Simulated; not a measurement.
# TiSe (P6_3/mmc): a series of runs

One crystal, TiSe, is run at these levels: r2SCAN, LDA; tasks: band structure, phonons.

All numbers are computed with an electronic-structure code; they aren't measurements. Logs are shortened: lines on timing, memory, paths and dates and some standing lists are left out, and cuts for length are marked.

## Step 1: The crystal as given

Symmetry: P6_3/mmc, No. 194, hexagonal system. The conventional cell has a = 3.559 Å, b = 3.559 Å, c = 6.220 Å, α = 90.00°, β = 90.00°, γ = 120.00°. Se (site symmetry -6m2) has 6 Ti at 2.58 Å as nearest neighbours. Around Ti (site symmetry -3m) lie 6 Se at 2.58 Å.

## Step 2: Band structure, r2SCAN, spin-orbit coupling, no magnetisation

Contents of input.yaml:

```yaml
crystal:
  lattice:
    - [3.559, 0.0, 0.0]
    - [-1.7795, 3.0821844121, 0.0]
    - [0.0, 0.0, 6.22]
  atoms:
    - { symbol: Se, position: [0.6666666667, 0.3333333333, 0.75] }
    - { symbol: Se, position: [0.3333333333, 0.6666666667, 0.25] }
    - { symbol: Ti, position: [0.0, 0.0, 0.5] }
    - { symbol: Ti, position: [0.0, 0.0, 0.0] }
hamiltonian:
  xc: r2scan
  pseudopotentials: { kind: paw_fr }
magnetization:
  noncollinear: true
  spin_orbit: true
kpoints:
  mp_grid: { grid: [7, 7, 4] }
  band_path:
    path:
      - [[0.0, 0.0, 0.0], [0.5, 0.0, 0.0], [0.3333333333, 0.3333333333, 0.0], [0.0, 0.0, 0.0], [0.0, 0.0, 0.5], [0.5, 0.0, 0.5], [0.3333333333, 0.3333333333, 0.5], [0.0, 0.0, 0.5]]
      - [[0.5, 0.0, 0.5], [0.5, 0.0, 0.0]]
      - [[0.3333333333, 0.3333333333, 0.0], [0.3333333333, 0.3333333333, 0.5]]
    npoints: 14
scf:
  occupations: { method: fermi_dirac, width: 0.05 }
  n_extra_bands: 10
output:
  forces: true
  stress: true
  eigenvalues: true
  fatbands: true
```

Potentials or basis: built-in PAW.

Command:

```sh
> dft run input.yaml --threads 2 --pin off --max-ram 5632MiB --backend cpu --events-out ev --progress --plain --runs-dir out
```

The program printed:

```text
Warning: RAYON_NUM_THREADS=2 ignored (pool sized by the plan → 2); use --threads N
scf.n_extra_bands = 10 over 56 filled bands (N_el = 56.0): the run solves 66 bands
Engine: dft, aarch64-unknown-linux-gnu
Pseudopotentials: kind: paw_fr
Pseudopotential: Se, paw_fr, valence charge 16, recommended cutoff 500 eV (meta_gga), Se.paw#standard-fr
Pseudopotential: Ti, paw_fr, valence charge 12, recommended cutoff 500 eV (meta_gga), Ti.paw#standard-fr
Functional definition: r2SCAN
  parameter k0 = 0.174
  parameter k1 = 0.065
  parameter a1 = 4.9479
  exchange = r2scan_x(k0 = k0, k1 = k1, a1 = a1)
  correlation = r2scan_c
non-collinear run that drives no moment, with spin-orbit: no starting moment large enough to seed its density (crystal.atoms[].spin), no starting occupations that ask for one, no magnetisation constraint and no magnetic field, so the semilocal B_xc is pinned to zero
Crystal: 4 atoms, lattice volume = 68.230 Å³
Basis set: ecut = 500 eV, 1751 PW (Γ), exchange–correlation on 108×108×192 points (64 copies of the dense FFT grid, shifted against one another)
Bands: 66, of which v1, the nominal top of the filled ones, is band 56 counted from 1 (55 counted from 0)
Symmetry: 24 space group operations + 24 with time reversal
Magnetic group: BNS 194.264 (UNI 1494), of the structure as read, at distance tolerance 4.1e-5 Å
k-points: 24 of 196
Projection manifold: j_resolved (fully-relativistic pseudo-atomic orbitals)
Non-local potential: Se, projectors of the file, l = 0: 2, l = 1: 4, l = 2: 6, l = 3: 2
Non-local potential: Ti, projectors of the file, l = 0: 3, l = 1: 4, l = 2: 6, l = 3: 2
PAW form: soft (Blöchl's): semilocal exchange-correlation on the pseudo side does not see the compensation charge
PAW frozen core: Se, regenerated for the run's functional (the file was generated under x = pbe(κ = 0.804, μ = 0.2195149727645171), c = pbe(β = 0.06672455060314922))
PAW frozen core: Ti, regenerated for the run's functional (the file was generated under x = pbe(κ = 0.804, μ = 0.2195149727645171), c = pbe(β = 0.06672455060314922))
PAW one-centre angular grid: Se, 590 points (default); XC on 265 of its mesh's 2701 points in the sphere
PAW one-centre angular grid: Ti, 590 points (default); XC on 323 of its mesh's 2605 points in the sphere
Initial density: superposition of atomic densities (chi_scale 0.1, normalization cell, long waves kept (reshape's long-wave potential 0.00 eV rms))
Initial wavefunctions: pseudopotential atomic-orbital guess
Functional: x = r2scan, c = r2scan; τ floored in thin density (d = 2e-4 eV/Å³)
SCF iter   1: F=—  HF=-15963.120937 eV  |F-HF|=—  |Δ(HF+E_count)|=         —  Δρ=8.59e-2  dr2=8.02e0  dr2_τ=4.10e-2  dr2_m=0.00e0 (ungated)  ethr=3.10e-3  |M|=0.00e0 ∫|m|=0.00e0 μB  |m|>n=0.0e0 m-floor=0.0e0 τ_xc=0.0e0  β_m=0.30  ⟨swp⟩=5.6  Hψ=3308  notcnv=0
preconditioner: auto → Kerker (q_TF=auto, 2.640 Å⁻¹)  [metal: Δε(μ)=0.026 eV  Ē_g=6.425 eV  σ=0.050 eV  W_gap=0.13  n_scr=22 (ndim 8)  ℏωp=20.1 eV  f_vac=0.000  D(μ)=3.85/eV (n_scr^D=36)]
spin=Noncollinear: Kerker preconditioning applied to the charge; magnetization (m_x, m_y, m_z) channels mix plain (no charge-response kernel on spin).
SCF iter   2: F=—  HF=-15961.989615 eV  |F-HF|=—  |Δ(HF+E_count)|=    1.13e0  Δρ=4.34e-2  dr2=2.00e0  dr2_τ=7.52e-3  dr2_m=0.00e0 (ungated)  ethr=3.10e-3  |M|=0.00e0 ∫|m|=0.00e0 μB  |m|>n=0.0e0 m-floor=0.0e0 τ_xc=0.0e0  β_m=0.42  ⟨swp⟩=2.2  Hψ=1228  notcnv=0
SCF iter   3: F=—  HF=-15961.660017 eV  |F-HF|=—  |Δ(HF+E_count)|=   3.30e-1  Δρ=1.95e-2  dr2=2.79e-1  dr2_τ=9.24e-4  dr2_m=0.00e0 (ungated)  ethr=3.10e-3  |M|=0.00e0 ∫|m|=0.00e0 μB  |m|>n=0.0e0 m-floor=0.0e0 τ_xc=0.0e0  β_m=0.65  ⟨swp⟩=2.2  Hψ=1100  notcnv=0
SCF iter   4: F=—  HF=-15961.609600 eV  |F-HF|=—  |Δ(HF+E_count)|=   5.04e-2  Δρ=5.62e-3  dr2=2.34e-2  dr2_τ=2.49e-4  dr2_m=0.00e0 (ungated)  ethr=4.99e-4  |M|=0.00e0 ∫|m|=0.00e0 μB  |m|>n=0.0e0 m-floor=0.0e0 τ_xc=0.0e0  β_m=0.72  ⟨swp⟩=2.5  Hψ=1240  notcnv=0  defer=2
SCF iter   5: F=—  HF=-15961.608308 eV  |F-HF|=—  |Δ(HF+E_count)|=   1.29e-3  Δρ=1.88e-3  dr2=2.99e-3  dr2_τ=1.51e-5  dr2_m=0.00e0 (ungated)  ethr=4.18e-5  |M|=0.00e0 ∫|m|=0.00e0 μB  |m|>n=0.0e0 m-floor=0.0e0 τ_xc=0.0e0  β_m=0.81  ⟨swp⟩=2.3  Hψ=1478  notcnv=0  defer=2
SCF iter   6: F=—  HF=-15961.609707 eV  |F-HF|=—  |Δ(HF+E_count)|=   1.40e-3  Δρ=1.15e-3  dr2=1.24e-3  dr2_τ=9.18e-6  dr2_m=0.00e0 (ungated)  ethr=5.34e-6  |M|=0.00e0 ∫|m|=0.00e0 μB  |m|>n=0.0e0 m-floor=0.0e0 τ_xc=0.0e0  β_m=0.90  ⟨swp⟩=2.0  Hψ=1423  notcnv=0  defer=2
SCF iter   7: F=—  HF=-15961.609632 eV  |F-HF|=—  |Δ(HF+E_count)|=   7.58e-5  Δρ=2.08e-4  dr2=2.96e-5  dr2_τ=1.38e-7  dr2_m=0.00e0 (ungated)  ethr=2.21e-6  |M|=0.00e0 ∫|m|=0.00e0 μB  |m|>n=0.0e0 m-floor=0.0e0 τ_xc=0.0e0  β_m=0.95  ⟨swp⟩=2.0  Hψ=988  notcnv=0  defer=2
SCF iter   8: F=—  HF=-15961.609644 eV  |F-HF|=—  |Δ(HF+E_count)|=   1.27e-5  Δρ=7.21e-5  dr2=3.04e-6  dr2_τ=6.22e-8  dr2_m=0.00e0 (ungated)  ethr=5.28e-8  |M|=0.00e0 ∫|m|=0.00e0 μB  |m|>n=0.0e0 m-floor=0.0e0 τ_xc=0.0e0  β_m=0.98  ⟨swp⟩=2.0  Hψ=1186  notcnv=0  defer=2
SCF iter   9: F=-15961.609644 eV  HF=-15961.609644 eV  |F-HF|=2.70e-9  |Δ(HF+E_count)|=   2.14e-7  Δρ=7.80e-6  dr2=4.84e-8  dr2_τ=6.78e-10  dr2_m=0.00e0 (ungated)  ethr=1.79e-10  |M|=0.00e0 ∫|m|=0.00e0 μB  |m|>n=0.0e0 m-floor=0.0e0 τ_xc=0.0e0  ⟨swp⟩=3.5  Hψ=3050  notcnv=0
SCF 1 converged in 9 iterations: F = -15961.609644 eV  dr2 = 4.84e-8
NSCF: frozen V_eff on 129 k-points
SCF converged after 9 iterations
Magnetization: |M| = 0.0000 μB,  M = (+0.0000, +0.0000, +0.0000) μB
Absolute magnetization: 0.0000 μB (∫|m|)
  site 0: m = (+0.0000, +0.0000, +0.0000) μB, |m| = 0.0000 μB  (R = 1.06 Å)
  site 1: m = (+0.0000, +0.0000, +0.0000) μB, |m| = 0.0000 μB  (R = 1.06 Å)
  site 2: m = (+0.0000, +0.0000, +0.0000) μB, |m| = 0.0000 μB  (R = 1.06 Å)
  site 3: m = (+0.0000, +0.0000, +0.0000) μB, |m| = 0.0000 μB  (R = 1.06 Å)
Free energy (F): -15961.609644 eV
Harris-Foulkes:  -15961.609644 eV  (|F-HF|=2.70e-9)
Internal energy: -15961.582094 eV  (E = F + TS)
E sigma→0 (E₀):  -15961.595869 eV
Entropy (-TS):   -0.027550 eV (-6.888 meV/atom)
Fermi energy:    14.836045 eV
--- Per-component energies (eV) ---
  E_band       = -957.158187
  E_kinetic    = 793.148740
  E_local      = -5723.048087  (includes V_loc(G=0)·N_el)
  E_nonlocal   = -1171.527761
  E_hartree    = 2774.703544
  E_xc         = -387.098614
  E_vxc        = -483.154685  (∫ρ·V_xc dr)
  E_paw        = -5958.447437  (= ΣΔE_a)
  E_vpaw       = 49.577229  (= ΣTr[D̂ρ^β])
  E_aug_tail   = -0.000241  (compensation charges beyond the density's cutoff)
  E_vtau       = 28.440704  (kinetic-family band-sum trace: ∫τ·v_τ [+ j·A + Jᵃ·Aᵃ] dr)
  E_ewald      = -6285.310229
  E_core_change = -4.002009  (= ΣΔE_core)
  E_smearing   = -0.027550  (= −TS)
  E_closure    = 0.000000  (closes the sum)
  Σ components = -15961.609644   (vs F -15961.609644, Δ=0.00e0)
--- Forces (eV/Å), atoms counted from 1 ---
  atom   1  Se    -0.00000000     0.00000000     0.00000000
  atom   2  Se    -0.00000000    -0.00000000     0.00000000
  atom   3  Ti    -0.00000000    -0.00000000     0.00000000
  atom   4  Ti     0.00000000    -0.00000000    -0.00000000
  max |Σ_I F_I| component: 8.10e-18 eV/Å
--- Stress (GPa, compression-positive) ---
        0.983313       0.000000       0.000000
        0.000000       0.983313       0.000000
        0.000000       0.000000       9.113705
  P = ⅓ Tr σ = 3.6934 GPa (36.934 kbar)
--- Band table (eV; the first three rows and the last of 24) ---
  k-point 0: bands = ["-45.0497", "-45.0497", "-45.0287", "-45.0287", "-35.6068", "-35.6068", "-35.6063", "-35.6063", "-35.5991", "-35.5991", "-35.5990", "-35.5990", "-34.7120", "-34.7120", "-34.7117", "-34.7117", "-34.7099", "-34.7099", "-34.7094", "-34.7094", "-34.7012", "-34.7012", "-34.7009", "-34.7009", "-20.7523", "-20.7523", "-20.6936", "-20.6936", "-20.1403", "-20.1403", "-20.0882", "-20.0882", "-20.0625", "-20.0625", "-19.9827", "-19.9827", "-1.8576", "-1.8576", "-0.3900", "-0.3900", "6.7208", "6.7208", "10.1825", "10.1825", "10.3639", "10.3639", "12.0599", "12.0599", "12.7429", "12.7429", "12.8610", "12.8610", "12.9834", "12.9834", "14.3554", "14.3554", "14.3616", "14.3616", "14.4075", "14.4075", "14.4307", "14.4307", "16.0490", "16.0490", "16.0672", "16.0672"]
  k-point 1: bands = ["-45.0466", "-45.0466", "-45.0317", "-45.0317", "-35.6067", "-35.6067", "-35.6064", "-35.6064", "-35.5991", "-35.5991", "-35.5990", "-35.5990", "-34.7119", "-34.7119", "-34.7117", "-34.7117", "-34.7098", "-34.7098", "-34.7095", "-34.7095", "-34.7011", "-34.7011", "-34.7009", "-34.7009", "-20.7409", "-20.7409", "-20.6996", "-20.6996", "-20.1206", "-20.1206", "-20.0845", "-20.0845", "-20.0662", "-20.0662", "-20.0090", "-20.0090", "-1.6831", "-1.6831", "-0.6615", "-0.6615", "7.3204", "7.3204", "10.3965", "10.3965", "10.5808", "10.5808", "10.6986", "10.6986", "11.9611", "11.9611", "12.1824", "12.1824", "13.7946", "13.7946", "14.5172", "14.5172", "14.5207", "14.5207", "15.0749", "15.0749", "15.0932", "15.0932", "16.0715", "16.0715", "16.1293", "16.1293"]
  k-point 2: bands = ["-45.0392", "-45.0392", "-45.0392", "-45.0392", "-35.6065", "-35.6065", "-35.6065", "-35.6065", "-35.5991", "-35.5991", "-35.5991", "-35.5991", "-34.7118", "-34.7118", "-34.7118", "-34.7118", "-34.7097", "-34.7097", "-34.7097", "-34.7097", "-34.7010", "-34.7010", "-34.7010", "-34.7010", "-20.7176", "-20.7176", "-20.7176", "-20.7176", "-20.0754", "-20.0754", "-20.0754", "-20.0754", "-20.0682", "-20.0682", "-20.0682", "-20.0682", "-1.2176", "-1.2176", "-1.2176", "-1.2176", "8.8246", "8.8246", "8.8246", "8.8246", "11.0185", "11.0185", "11.0185", "11.0185", "11.2129", "11.2129", "11.2129", "11.2129", "14.9141", "14.9141", "14.9141", "14.9141", "14.9228", "14.9228", "14.9228", "14.9228", "14.9610", "14.9610", "14.9610", "14.9610", "17.1755", "17.1755"]
  k-point 23: bands = ["-45.0314", "-45.0314", "-45.0314", "-45.0314", "-35.6065", "-35.6065", "-35.6061", "-35.6061", "-35.5982", "-35.5982", "-35.5980", "-35.5980", "-34.7122", "-34.7122", "-34.7115", "-34.7115", "-34.7092", "-34.7092", "-34.7088", "-34.7088", "-34.6997", "-34.6997", "-34.6996", "-34.6996", "-20.7534", "-20.7534", "-20.7518", "-20.7518", "-20.1416", "-20.1416", "-20.1389", "-20.1389", "-20.0688", "-20.0688", "-20.0681", "-20.0681", "-0.1283", "-0.1283", "-0.1217", "-0.1217", "7.9272", "7.9272", "7.9712", "7.9712", "9.0255", "9.0255", "9.1313", "9.1313", "9.7972", "9.7972", "9.8301", "9.8301", "14.4516", "14.4516", "14.4523", "14.4523", "15.6326", "15.6326", "15.6388", "15.6388", "16.2023", "16.2023", "16.2039", "16.2039", "16.6287", "16.6287"]
```

It took 2.2 min on 2 threads of Arm Neoverse V2, shared host; peak memory 1.1 GiB.

What came out:

| Property | Result |
| --- | --- |
| Free energy | -15961.6096 eV |
| Pressure | 3.7 GPa |
| Band gap on the k mesh | none (metal or under the smearing width) |

Levels at the corners of the path, in eV from the Fermi level:
```csv
point,band 54,band 55,band 56,band 57,band 58,band 59
Γ,-1.85,-0.48,-0.48,-0.47,-0.47,-0.43
M,-2.09,-0.27,-0.27,0.76,0.76,1.13
K,0.14,0.38,0.38,0.39,0.39,0.53
Γ,-1.85,-0.48,-0.48,-0.47,-0.47,-0.43
A,0.08,0.08,0.08,0.09,0.09,0.09
L,-1.07,-1.07,-1.07,1.26,1.26,1.26
H,-0.28,-0.28,-0.28,0.81,0.81,0.83
A,0.08,0.08,0.08,0.09,0.09,0.09
L,-1.07,-1.07,-1.07,1.26,1.26,1.26
M,-2.09,-0.27,-0.27,0.76,0.76,1.13
K,0.14,0.38,0.38,0.39,0.39,0.53
H,-0.28,-0.28,-0.28,0.81,0.81,0.83
```

Caveat: the PAW data sets come from PBE, with cores solved anew for the run's functional, which leaves a small shift of forces and pressure.

(Part 1 of 2 ends here.)
